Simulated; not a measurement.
Structure: Al2Se3 (Cc) from a database structure, at its r2SCAN minimum. Space group Cc (No. 9), monoclinic; a = 11.819 Å, b = 6.779 Å, c = 7.391 Å, β = 121.1° in the conventional setting, 25.36 Å³ an atom. Al has 4 Se at 2.31–2.44 Å; Al has 4 Se at 2.32–2.45 Å; Se has 2 Al at 2.31–2.32 Å; Se has 3 Al at 2.43–2.45 Å; Se has 3 Al at 2.43–2.44 Å.

```
Al Se
1.0
     5.90969   -3.38950    0.00019
     5.90969    3.38950    0.00019
    -3.81369    0.00000    6.33084
Al Se
4 6
Direct
  0.55487 0.36173 0.87062
  0.36173 0.55487 0.37062
  0.86510 0.73377 0.88270
  0.73377 0.86510 0.38270
  0.91260 0.09056 0.01214
  0.09056 0.91260 0.51214
  0.24241 0.41474 0.98643
  0.41474 0.24241 0.48643
  0.57328 0.75115 0.99810
  0.75115 0.57328 0.49810
```

The questions ask for values computed with a PAW code on this geometry. Non-magnetic throughout; all numbers are computed.

Given (4×4×4 mesh): With PBE the valence top lies at Γ–C (0.40 of the way from Γ) and the conduction bottom at Γ, 1.93 eV higher; the smallest vertical gap, at Γ, is 1.96 eV.

Q: What does PBE+SOC give for the gap (4×4×4 mesh)?

A: PBE+SOC gives an indirect gap of 1.92 eV, from Γ–C (0.37 of the way from Γ) to Γ; the least direct gap is 1.94 eV at Γ. Least and direct gap differ so little that the kind isn't settled. The gap differs by -0.01 eV from PBE's.

Q: How does the gap change from PBE to PBE0 (4×4×2)?

A: PBE0 gives an indirect gap of 3.58 eV, from Γ–C (0.37 of the way from Γ) to Γ; the least direct gap is 3.60 eV at Γ. The gap differs by +1.65 eV from PBE's.

Q: What fraction of exact exchange does the dielectric-dependent hybrid take (1/ε∞ of PBE, averaged over directions)?

A: 0.169.

Q: Relaxed again with PBEsol, is the cell stable at the zone centre, and where do its optical modes lie?

A: All optical modes at Γ are real, from 48 to 416 cm⁻¹ without the longitudinal term; this says nothing of other wave vectors. With the long-range field the highest mode reaches 424 cm⁻¹. By the program's warning the force constants, and with them frequencies and ε⁰, aren't converged on this mesh.

Only the levels marked +SOC include spin-orbit coupling.

Where an edge lies off the special points, it is a point of the mesh or the k point where a search put PBE's edge or least direct gap, reused for the other functionals, whose own edges may lie a little apart; PBE's own value is read along its path and can be a few hundredths of an eV high.

The meshes of the hybrids are coarse, so their gaps aren't converged to the digits shown.

For a response run the program warns that the ground state's bands aren't all converged, so ε∞ carries an extra error.

Set aside, since their points miss a band edge that the other levels read or their mesh is too coarse: LC-ωPBE.

Cost: 9 timed runs behind this needed 36 s to 3.6 min of wall time each (median 1.9 min), on 2 threads of AMD EPYC 7R13 (Zen 3), plus one NVIDIA H100 GPU for 5 of the runs. Of these: PBE band structure (10 atoms), 40 s on 2 threads; PBE relaxation (10 atoms), 70 s on 2 threads; PBEsol relaxation (10 atoms), 90 s on 2 threads; PBE0 single point (10 atoms), 1.9 min on one NVIDIA H100 GPU, with 2 threads; r2SCAN relaxation (10 atoms), 2 min on 2 threads; PBEsol phonon run, 2.9 min on one NVIDIA H100 GPU, with 2 threads. Each time covers all that its run computed. The hosts were shared, and the program was a development build.
